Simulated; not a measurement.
**Ba6LiNb2IrCl2O12, one structure, two calculations**

Cell: a Materials Project structure (computed, not necessarily an observed phase), atoms as given.

Space group Cm (No. 8); a = 11.0824, b = 5.8886, c = 15.0506 Å, β = 94.13°.

```
site  Wyckoff  site symmetry       x       y       z
 Ba1       2a              m  0.6931  0.0000  0.6224
 Ba2       2a              m  0.6844  0.0000  0.2038
 Ba3       2a              m  0.3431  0.0000  0.3583
 Ba4       2a              m  0.3474  0.0000  0.0736
 Ba5       2a              m  0.6427  0.0000  0.9418
 Ba6       2a              m  0.2869  0.0000  0.8021
  Li       2a              m  0.5004  0.0000  0.7277
 Nb8       2a              m  0.9969  0.0000  0.1854
 Nb9       2a              m  0.9918  0.0000  0.8148
  Ir       2a              m  0.9943  0.0000  0.9954
Cl11       2a              m  0.3599  0.0000  0.5902
Cl12       2a              m  0.6952  0.0000  0.4170
 O13       4b              1  0.5606  0.7358  0.0885
 O14       4b              1  0.4078  0.7421  0.2365
 O15       4b              1  0.5805  0.7372  0.7498
 O17       2a              m  0.1479  0.0000  0.2541
 O18       4b              1  0.4326  0.2529  0.9035
 O19       2a              m  0.8401  0.0000  0.7484
 O21       2a              m  0.1478  0.0000  0.9229
 O24       2a              m  0.8437  0.0000  0.0727
```

One atom of each set is listed; the run and its k-mesh use a cell of 24 atoms with edges of 6.27, 6.27, 15.05 Å.

First run. All values are calculated (DFT, PBE, plane waves and PAW, scalar-relativistic, 420 eV cutoff, Γ-centred 5×5×2 k-points, Fermi–Dirac smearing 0.02 eV), not measured.

```csv
site,V_zz (10²¹ V/m²),η
Ba1,-19.40,0.14
Ba2,-6.10,0.85
Ba3,-10.30,0.15
Ba4,8.29,0.53
Ba5,9.37,0.12
Ba6,13.49,0.84
Li,0.62,0.77
Nb8,6.14,0.52
Nb9,-3.22,0.70
Ir,12.46,0.15
Cl11,-1.96,0.48
Cl12,0.62,0.34
O17,1.72,0.62
O24,8.13,0.44
```

Second run. The same atoms and settings, except that the functional is r2SCAN and the cutoff is 500 eV.

Problem. Given the first result, estimate the second.

Solution. 

```tsv
site	V_zz	η	change of V_zz
Ba1	-20.1	0.15	-0.74
Ba2	-6.58	0.79	-0.48
Ba3	-10.78	0.15	-0.48
Ba4	8.83	0.51	+0.54
Ba5	9.86	0.11	+0.49
Ba6	13.56	0.90	+0.07
Li	0.64	0.80	+0.02
Nb8	6.24	0.50	+0.10
Nb9	-3.31	0.81	-0.09
Ir	10.44	0.15	-2.02
Cl11	-1.74	0.49	+0.22
Cl12	0.49	0.75	-0.13
O17	1.59	0.66	-0.13
O24	8.10	0.46	-0.03
```

The largest change of V_zz is on Ir, from 12.46 to 10.44. In per cent, |V_zz| changes by +1 to +8 on Ba, +3 on Li, +2 to +3 on Nb, -16 on Ir, -22 to -11 on Cl, -8 to 0 on O (all sites that start above 0.5). Where |V_zz| stays above 0.1, η moves most on Cl12, from 0.34 to 0.75. The table leaves out 6 of the 20 sites, with |V_zz| up to 7.69; their tensors move by 0.23 at most along any direction. The statements above cover all sites.

Spin–orbit coupling is left out, which by the program's warning shifts gradients at and beside heavy atoms such as Ir by some per cent, and by up to a factor of two. With these PAW files V_zz is typically within 2 to 3 % of all-electron values, but misses above 10 % occur on Li.
For the first run: The largest force is 0.5 eV/Å, so the atoms aren't at the calculated equilibrium and relaxing them would move these values.
For the second run: The largest force is 0.8 eV/Å, so the atoms aren't at the calculated equilibrium and relaxing them would move these values.

Cost: of two timed runs behind this (inputs of 24 atoms), the shorter took 2.3 min of wall time and the longer 4.4 min, on 2 threads of Arm Neoverse V2. Launch command: `dft run input.yaml --threads 2 --pin off --max-ram 5120MiB --backend cpu --events-out ev --progress --plain --runs-dir out`. The hosts were shared, and the program was a development build.
